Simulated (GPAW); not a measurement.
Wanted: an ASE script for a GPAW 26.7.0 run.

```yaml
Task: relaxation of cell and atoms
Functional: PBEsol
Potentials_or_basis: PAW data sets generated in the run's folder for this functional
Cutoff: 600 eV
Basis: pw
k_mesh: 8 × 8 × 8
Occupations: fermi-dirac, width 0.05 eV
Spin: no spin polarisation
Target_pressure: 5 GPa
Maxiter: 150
Optimizer: BFGS
Fmax: 0.02 eV/Å
Max_steps: 60
Target_pressure: 5 GPa
Convergence: density=1e-05 forces=0.0001
```

TaRu:

```
Ta Ru
1.0
     3.18700    0.00000    0.00000
     0.00000    3.18700    0.00000
     0.00000    0.00000    3.18700
Ta Ru
1 1
Cartesian
  1.5935 1.5935 1.5935
  0.0000 0.0000 0.0000
```

The input as run:

run.py

```python
from ase import Atoms
from ase.filters import FrechetCellFilter
from ase.io import write
from ase.optimize import BFGS
from ase.units import GPa
from gpaw import GPAW, PW, setup_paths

setup_paths.insert(0, '.')

atoms = Atoms(['Ta', 'Ru'],
              cell=[[3.187, 0.0, 0.0],
                    [0.0, 3.187, 0.0],
                    [0.0, 0.0, 3.187]],
              scaled_positions=[[0.5, 0.5, 0.5],
                                [0.0, 0.0, 0.0]],
              pbc=True)

calc = GPAW(mode=PW(600),
            xc='PBEsol',
            kpts={'size': (8, 8, 8), 'gamma': True},
            occupations={'name': 'fermi-dirac', 'width': 0.05},
            nbands=28,
            convergence={'density': 1e-05, 'forces': 0.0001},
            maxiter=150,
            txt='gpaw.txt')
atoms.calc = calc
opt = BFGS(FrechetCellFilter(atoms, scalar_pressure=5 * GPa), trajectory='relax.traj', logfile='-')
done = opt.run(fmax=0.02, steps=60)
calc.write('gs.gpw')
write('result.traj', atoms)
print('Converged:', done)
print('Cell:', atoms.cell.cellpar().round(4))
print('Volume:', round(atoms.get_volume(), 4))
print(atoms.get_scaled_positions().round(5))
```

Potentials or basis: PAW data sets generated in the run's folder for this functional, pw.

Launch:

```bash
$ gpaw-setup -f PBEsol Ru Ta
$ OMP_NUM_THREADS=1 python run.py
```

It gave:

The relaxed volume is 15.23 Å³/atom. The relaxed cell is a = 3.123 Å, b = 3.123 Å, c = 3.123 Å, α = 90.00°, β = 90.00°, γ = 90.00°. The space group after relaxing (to 0.05 Å) is Pm-3m (No. 221) and the energy change on relaxing (the enthalpy is what falls) is -18.7 meV/atom. The ionic steps are 4. The pressure after relaxing is 5.0 GPa and the band gap on the k mesh is none (metal or under the smearing width).

Caveat: the real-space grid changes only in steps as the cell moves.

It took 70 s on 1 thread of Intel(R) Xeon(R) Platinum 8375C CPU @ 2.90GHz (Ice Lake), on a shared host, peak memory 0.23 GiB.
